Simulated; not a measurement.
A relaxation computed with an electronic-structure code, from input to last step.

```yaml
crystal:
  lattice:
    - [4.0322965192, 0.0, 4.0322965192]
    - [4.0322965192, 4.0322965192, 0.0]
    - [0.0, 4.0322965192, 4.0322965192]
  atoms:
    - { symbol: Pt, position: [0.0, 0.0, 0.0] }
    - { symbol: Pt, position: [0.0, 0.5, 0.0] }
    - { symbol: Au, position: [0.5, 0.0, 0.0] }
    - { symbol: Au, position: [0.5, 0.5, 0.0] }
    - { symbol: Au, position: [0.0, 0.0, 0.5] }
    - { symbol: Au, position: [0.0, 0.5, 0.5] }
    - { symbol: Pt, position: [0.5, 0.0, 0.5] }
    - { symbol: Pt, position: [0.5, 0.5, 0.5] }
basis:
  ecutwfc: 500
kpoints:
  mp_grid: { grid: [8, 8, 8] }
hamiltonian:
  xc: r2scan
scf:
  occupations: { method: gaussian, width: 0.1 }
output:
  forces: true
  stress: true
  eigenvalues: true
relax:
  adjacent_minimum: "off"
  f_tol: 0.015
  max_steps: 60
  cell: { stress_tol: 0.15 }
```

```bash
dft run input.yaml --threads 1 --pin off --max-ram 2560MiB --backend cpu --events-out ev --progress --plain --runs-dir out
```

All numbers below come from DFT r2SCAN, scalar-relativistic, plane waves, PAW.

Of 6 frames 5 are shown, positions in Å and forces in eV/Å; the SCF threshold varies from step to step. Steps run on the plane waves of an earlier cell, with a Pulay correction in the pressure. The basis is chosen afresh for the last frame, the zero of the energies, and at times for earlier ones too; energy and pressure step there, also at an unchanged geometry. The mark taken_back stands on steps that the optimiser undid.

```xyz
8
Lattice="4.0323 0.0000 4.0323 4.0323 4.0323 0.0000 0.0000 4.0323 4.0323" Properties=species:S:1:pos:R:3:forces:R:3 pbc="T T T" step=1 free_energy_over_end_meV_per_atom=1.10 pressure_GPa=-0.83
Pt    0.0000    0.0000    0.0000    0.0000    0.0000    0.0000
Pt    2.0161    2.0161    0.0000    0.0000    0.0000    0.0000
Au    2.0161    0.0000    2.0161    0.0000    0.0000    0.0000
Au    4.0323    2.0161    2.0161    0.0000    0.0000    0.0000
Au    0.0000    2.0161    2.0161    0.0000    0.0000    0.0000
Au    2.0161    4.0323    2.0161    0.0000    0.0000    0.0000
Pt    2.0161    2.0161    4.0323    0.0000    0.0000    0.0000
Pt    4.0323    4.0323    4.0323    0.0000    0.0000    0.0000
8
Lattice="3.9943 0.0000 4.0533 3.9943 3.9943 0.0000 0.0000 3.9943 4.0533" Properties=species:S:1:pos:R:3:forces:R:3 pbc="T T T" step=2 free_energy_over_end_meV_per_atom=1.00 pressure_GPa=2.05 taken_back
Pt    0.0000    0.0000    0.0000    0.0000    0.0000    0.0000
Pt    1.9972    1.9972    0.0000    0.0000    0.0000    0.0000
Au    1.9972    0.0000    2.0266    0.0000    0.0000    0.0000
Au    3.9943    1.9972    2.0266    0.0000    0.0000    0.0000
Au    0.0000    1.9972    2.0266    0.0000    0.0000    0.0000
Au    1.9972    3.9943    2.0266    0.0000    0.0000    0.0000
Pt    1.9972    1.9972    4.0533    0.0000    0.0000    0.0000
Pt    3.9943    3.9943    4.0533    0.0000    0.0000    0.0000
8
Lattice="4.0135 0.0000 4.0507 4.0135 4.0135 0.0000 0.0000 4.0135 4.0507" Properties=species:S:1:pos:R:3:forces:R:3 pbc="T T T" step=3 free_energy_over_end_meV_per_atom=0.29 pressure_GPa=0.15
Pt    0.0000    0.0000    0.0000    0.0000    0.0000    0.0000
Pt    2.0067    2.0067    0.0000    0.0000    0.0000    0.0000
Au    2.0067    0.0000    2.0253    0.0000    0.0000    0.0000
Au    4.0135    2.0067    2.0253    0.0000    0.0000    0.0000
Au    0.0000    2.0067    2.0253    0.0000    0.0000    0.0000
Au    2.0067    4.0135    2.0253    0.0000    0.0000    0.0000
Pt    2.0067    2.0067    4.0507    0.0000    0.0000    0.0000
Pt    4.0135    4.0135    4.0507    0.0000    0.0000    0.0000
8
Lattice="4.0050 0.0000 4.0702 4.0050 4.0050 0.0000 0.0000 4.0050 4.0702" Properties=species:S:1:pos:R:3:forces:R:3 pbc="T T T" step=4 free_energy_over_end_meV_per_atom=0.04 pressure_GPa=0.03
Pt    0.0000    0.0000    0.0000    0.0000    0.0000    0.0000
Pt    2.0025    2.0025    0.0000    0.0000    0.0000    0.0000
Au    2.0025    0.0000    2.0351    0.0000    0.0000    0.0000
Au    4.0050    2.0025    2.0351    0.0000    0.0000    0.0000
Au    0.0000    2.0025    2.0351    0.0000    0.0000    0.0000
Au    2.0025    4.0050    2.0351    0.0000    0.0000    0.0000
Pt    2.0025    2.0025    4.0702    0.0000    0.0000    0.0000
Pt    4.0050    4.0050    4.0702    0.0000    0.0000    0.0000
8
Lattice="3.9980 0.0000 4.0853 3.9980 3.9980 0.0000 0.0000 3.9980 4.0853" Properties=species:S:1:pos:R:3:forces:R:3 pbc="T T T" step=6 free_energy_over_end_meV_per_atom=0.00 pressure_GPa=0.00
Pt    0.0000    0.0000    0.0000    0.0000    0.0000    0.0000
Pt    1.9990    1.9990    0.0000    0.0000    0.0000    0.0000
Au    1.9990    0.0000    2.0427    0.0000    0.0000    0.0000
Au    3.9980    1.9990    2.0427    0.0000    0.0000    0.0000
Au    0.0000    1.9990    2.0427    0.0000    0.0000    0.0000
Au    1.9990    3.9980    2.0427    0.0000    0.0000    0.0000
Pt    1.9990    1.9990    4.0853    0.0000    0.0000    0.0000
Pt    3.9980    3.9980    4.0853    0.0000    0.0000    0.0000
```

The run took 8.3 min on 1 thread of Arm Neoverse V2, on a shared host, peak memory 1.1 GiB.

Spin–orbit coupling is left out, which can shift energies with elements as heavy as these.